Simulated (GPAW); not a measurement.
The system is WO3.

```
CELL_PARAMETERS angstrom
3.80620 0.00000 0.00000
0.00000 3.80620 0.00000
0.00000 0.00000 3.80620
ATOMIC_POSITIONS crystal
W 0.00000 0.00000 0.00000
O 0.50000 0.00000 0.00000
O 0.00000 0.50000 0.00000
O 0.00000 0.00000 0.50000
```

The cell comes from a database or a generator and needn't be the stable form of this composition.

Base run:

```yaml
Program: GPAW 26.7.0
Functional: PBEsol
Potentials_or_basis: PAW data sets generated in the run's folder for this functional
Cutoff: 800 eV
Basis: pw
k_mesh: 7 × 7 × 7
Occupations: fermi-dirac, width 0.05 eV
Spin: no spin polarisation
Hubbard_terms: W d U = 1 eV
```

Its results: band gap on the k mesh 0.69 eV, indirect (least direct gap 1.69 eV); pressure -1.5 GPa.

After a change of settings the same cell gave: band gap on the k mesh 0.60 eV, indirect (least direct gap 1.58 eV); pressure -1.8 GPa. Which change was it?
A. hubbard terms from W d U = 1 eV to none
B. cutoff from 800 eV to 600 eV; k mesh from 7 × 7 × 7 to 6 × 6 × 6; hubbard terms from W d U = 1 eV to none
C. hubbard terms from W d U = 1 eV to W d U = 4 eV

A.

The U term pushes filled and empty states of the shell apart.

Caveats: spin-orbit coupling is left out, which moves the levels of the heavy elements.

Wall-clock times with 4 atoms in the input: PBEsol single point, 29 s on one thread of Arm Neoverse V1; PBEsol band structure, 62 s on one thread of Arm Neoverse V2; PBEsol+U band structure (6 runs), 62 to 72 s each on one thread of Arm Neoverse V2. The times give a sense of scale, and aren't a controlled comparison. The hosts were shared with other jobs.
